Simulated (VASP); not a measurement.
# Settings for ZnSiP₂: self-consistent run

ZnSiP₂, P1 (no. 1), 32 atoms in the cell. PBEsol; PAW potentials Zn, P, Si (PBE set). VASP 6.6.1.

Wanted: energy within 10 meV/atom; forces within 0.05 eV/Å.

What the run is for: forces in a large cell; Cell repeated: 2 × 2 × 1.

POSCAR:
```
ZnSiP2
1.0
   -5.3734064728      5.3734064728     10.4600612636
    5.3734064728     -5.3734064728     10.4600612636
    2.6867032364      2.6867032364     -5.2300306318
Zn P Si
8 16 8
Direct
    0.3748500000      0.1282950000      0.5068970000
    0.3811090000      0.6245330000      0.5066450000
    0.8760580000      0.1239750000      0.4955040000
    0.8761170000      0.6199580000      0.4890220000
    0.0020430000      0.0065480000      0.0099760000
    0.0007040000      0.4988860000     -0.0067270000
    0.5004570000      0.0005060000      0.0102410000
    0.5020280000      0.5046840000      0.0115800000
    0.0710280000      0.3137580000      0.0179010000
    0.0723270000      0.8185200000      0.0253700000
    0.5698350000      0.3145260000      0.0228730000
    0.5725540000      0.8167360000      0.0259480000
    0.3023140000      0.0544980000      0.9672750000
    0.3018070000      0.5630050000      0.9810550000
    0.8037880000      0.0639050000      0.9895800000
[... 4 lines left out ...]
    0.9374440000      0.9288430000      0.4893480000
    0.1856210000      0.1915650000      0.5132260000
    0.1872910000      0.6968210000      0.5204940000
    0.6871350000      0.1947210000      0.5172150000
    0.6836020000      0.6971260000      0.5132790000
    0.1254900000      0.3779390000      0.5081250000
    0.1268290000      0.8818490000      0.5144500000
    0.6232800000      0.3677750000      0.4933580000
    0.6214130000      0.8770010000      0.5041230000
    0.2475440000      0.2478880000     -0.0119530000
    0.2477880000      0.7525040000     -0.0046770000
    0.7466860000      0.2420810000     -0.0133730000
    0.7456630000      0.7436930000     -0.0155260000
```

The series start from Plane-wave cutoff (eV): 320; Projection operators (LREAL): Auto, ROPT -0.00025; Parallel layout: defaults; Program: vasp_std; Electronic algorithm: ALGO=Normal; Bands a block (NSIM): NSIM=4; Data layout and linear algebra: defaults. Each series keeps the choices made before it, and each single choice may use up half of a tolerance.

## Plane-wave cutoff (eV)

| Plane-wave cutoff (eV) | Energy less reference (meV/atom) | Forces, largest deviation (eV/Å) | SCF iterations | Time (s) |
|---|---|---|---|---|
| 250 | 16 | 0.020 | 17 | 40 |
| 280 | 6 | 0.019 | 17 | 38 |
| 320 | 2 | 0.010 | 17 | 50 |
| 360 | 1 | 0.006 | 17 | 39 |
| 440 (reference) | 0 | 0.000 | 17 | 56 |

## Projection operators (LREAL)

| Projection operators (LREAL) | Energy less reference (meV/atom) | Forces, largest deviation (eV/Å) | SCF iterations |
|---|---|---|---|
| Auto, ROPT -0.005 | 1 | 0.022 | 17 |
| Auto, ROPT -0.002 | 0 | 0.030 | 17 |
| Auto, ROPT -0.001 | -1 | 0.017 | 17 |
| Auto, ROPT -0.0005 | -1 | 0.009 | 17 |
| Auto, ROPT -0.00025 | 0 | 0.002 | 17 |
| Auto, ROPT -0.0001 | 0 | 0.001 | 17 |
| False (reference) | 0 | 0.000 | 17 |

## Parallel layout

| Parallel layout | Energy less reference (meV/atom) | Forces, largest deviation (eV/Å) | SCF iterations | Time (s) |
|---|---|---|---|---|
| defaults | 0 | 0.000 | 17 | 53 |
| NCORE=2 | 0 | 0.000 | 18 | 44 |
| NCORE=4 | 0 | 0.000 | 18 | 39 |
| NCORE=8 | 0 | 0.000 | 18 | 35 |
| NPAR=2 | 0 | 0.000 | 18 | 36 |

## Program

| Program | Energy less reference (meV/atom) | Forces, largest deviation (eV/Å) | SCF iterations | Time (s) |
|---|---|---|---|---|
| vasp_std | 0 | 0.000 | 18 | 35 |
| vasp_gam | 0 | 0.000 | 18 | 34 |

## Electronic algorithm

| Electronic algorithm | Energy less reference (meV/atom) | Forces, largest deviation (eV/Å) | SCF iterations | Time (s) |
|---|---|---|---|---|
| ALGO=Normal | 0 | 0.000 | 18 | 35 |
| ALGO=Fast | 0 | 0.000 | 18 | 33 |
| ALGO=VeryFast | 0 | 0.000 | 23 | 34 |
| ALGO=All ISEARCH=1 | 0 | 0.001 | 20 | 38 |

## Bands a block (NSIM)

| Bands a block (NSIM) | Energy less reference (meV/atom) | Forces, largest deviation (eV/Å) | SCF iterations | Time (s) |
|---|---|---|---|---|
| NSIM=4 | 0 | 0.000 | 18 | 35 |
| NSIM=1 | 0 | 0.000 | 18 | 36 |
| NSIM=2 | 0 | 0.000 | 18 | 34 |
| NSIM=8 | 0 | 0.000 | 17 | 33 |
| NSIM=16 | 0 | 0.000 | 16 | 33 |

## Data layout and linear algebra

| Data layout and linear algebra | Energy less reference (meV/atom) | Forces, largest deviation (eV/Å) | SCF iterations | Time (s) |
|---|---|---|---|---|
| defaults | 0 | 0.000 | 18 | 35 |
| LPLANE=False | 0 | 0.000 | 18 | 48 |
| LSCALAPACK=False | 0 | 0.000 | 18 | 33 |
| LSCALU=True | 0 | 0.000 | 18 | 32 |

## Question

The rows run from the loosest to the tightest (no order: parallel layout, program, electronic algorithm, bands a block, data layout and linear algebra). For each series: choose the loosest value from which every tighter one stays within half of the tolerance; where there is no order, keep the first row unless others stay within half of the tolerance and take at least 30 % less time, and then take the fastest.

## Answer

- Plane-wave cutoff (eV): 320
- Projection operators (LREAL): Auto, ROPT -0.001
- Parallel layout: NCORE=8
- Program: vasp_std
- Electronic algorithm: ALGO=Normal
- Bands a block (NSIM): NSIM=4
- Data layout and linear algebra: defaults

- Plane-wave cutoff (eV): the chosen value ran slower here than the next tighter one.

## All choices together

| Input | Energy less reference (meV/atom) | Forces, largest deviation (eV/Å) | Time (s) |
|---|---|---|---|
| the program's defaults (naive) | 7 | 0.026 | 13 |
| chosen settings | 1 | 0.025 | 35 |
| reference settings throughout | 0 | 0.000 | 48 |

The tolerance is met.

## The input

INCAR:
```
SYSTEM = ZnSiP2
GGA = PS
ISMEAR = 0
SIGMA = 0.03
LWAVE = .FALSE.
LCHARG = .FALSE.
ISIF = 2
ISYM = 0
PREC = Accurate
LASPH = .TRUE.
LREAL = Auto
ALGO = Normal
EDIFF = 1E-6
NELM = 120
GGA_COMPAT = .FALSE.
ENCUT = 320
EFERMI = MIDGAP
ROPT = -0.001 -0.001 -0.001
NCORE = 8
NSIM = 4
```

KPOINTS:
```
k-points
0
Gamma
  1 1 1
```

Commands:
```
cat potpaw_PBE.64/Zn/POTCAR potpaw_PBE.64/P/POTCAR potpaw_PBE.64/Si/POTCAR > POTCAR
mpirun -np 8 vasp_std > vasp.out
```

The naive input happens to agree within the tolerance here, in 13 s.

Limits: Only the k mesh 1 × 1 × 1 was run, so its error is untested.

The chosen input took VASP 6.6.1 35 s on 8 cores (Intel Xeon Platinum 8488C (Sapphire Rapids)), a shared host.

## An input that fails: Gamma-only program on a mesh of k points

VASP's message: You are using the Gamma-point-only version with more than one k-point or some other non-Gamma k-point.

k mesh: 1 × 1 × 1 becomes 2 × 2 × 2.

Changes against the starting input:
```
- NELM = 120
+ NELM = 99
- vasp_std
+ vasp_gam
(KPOINTS)
-k-points
+Automatic mesh
-  1 1 1
+  2 2 2
+  0 0 0
```
